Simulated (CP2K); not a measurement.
Runs of CP2K 2026.2 on AlP. Symmetry: F-43m, No. 216, cubic system. The conventional cell has a = 5.451 Å, b = 5.451 Å, c = 5.451 Å, α = 90.00°, β = 90.00°, γ = 90.00°. P (site symmetry -43m) has 4 Al at 2.36 Å as nearest neighbours. Around Al (site symmetry -43m) lie 4 P at 2.36 Å. 

```csv
level,potentials or basis,smearing,EPS_DEFAULT,NGRIDS,points a segment of the path (NPOINTS),bands added on the path,CUTOFF of the grids,gap on the mesh (eV),pressure (GPa)
r2SCAN,"POTENTIAL_UZH P GTH-SCAN-q5, Al GTH-SCAN-q3; TZVP-MOLOPT-SCAN-GTH basis",fermi-dirac 0.01 eV,1.0E-9,4,10,2,675 Ry,2.02,0.7
PBEsol,"POTENTIAL_UZH P GTH-PBE-q5, Al GTH-PBE-q3; TZVP-MOLOPT-PBE-GTH basis",fermi-dirac 0.05 eV,1.0E-10,5,6,2,450 Ry,1.47,2.3
LDA,"GTH_POTENTIALS P GTH-PADE-q5, Al GTH-PADE-q3; TZVP-MOLOPT-PBE-GTH basis",fermi-dirac 0.05 eV,1.0E-9,4,8,4,450 Ry,(b),-1.2
TB-mBJ,"POTENTIAL_UZH P GTH-PBE-q5, Al GTH-PBE-q3; TZVP-MOLOPT-PBE-GTH basis",fermi-dirac 0.01 eV,1.0E-9,5,10,6,675 Ry,(a),-
```

Alike in all rows: task band structure; no spin polarisation; cell as given; k mesh 8 × 8 × 8.

Problem. Estimate the missing entries.

Solution. (a) 2.12; (b) 1.52.

Caveats: the basis of atomic orbitals isn't converged, which shifts pressures, moduli and gaps; the potentials were made for another functional, which shifts forces and pressure (some runs); this is a model potential without an energy functional, so only levels have meaning (some runs).

Runs at the PBE level aren't shown here.

Wall time of the runs with 2 atoms in the input: LDA band structure, 24 s; PBEsol band structure, 31 s; r2SCAN band structure, 47 s; TB-mBJ band structure, 66 s. They ran on 2 threads of Arm Neoverse N1. Launch command: `OMP_NUM_THREADS=2 cp2k.psmp -i alp_bands.inp -o alp_bands.out`. Each time covers all that its run computed. The hosts were shared, so the times are rough.
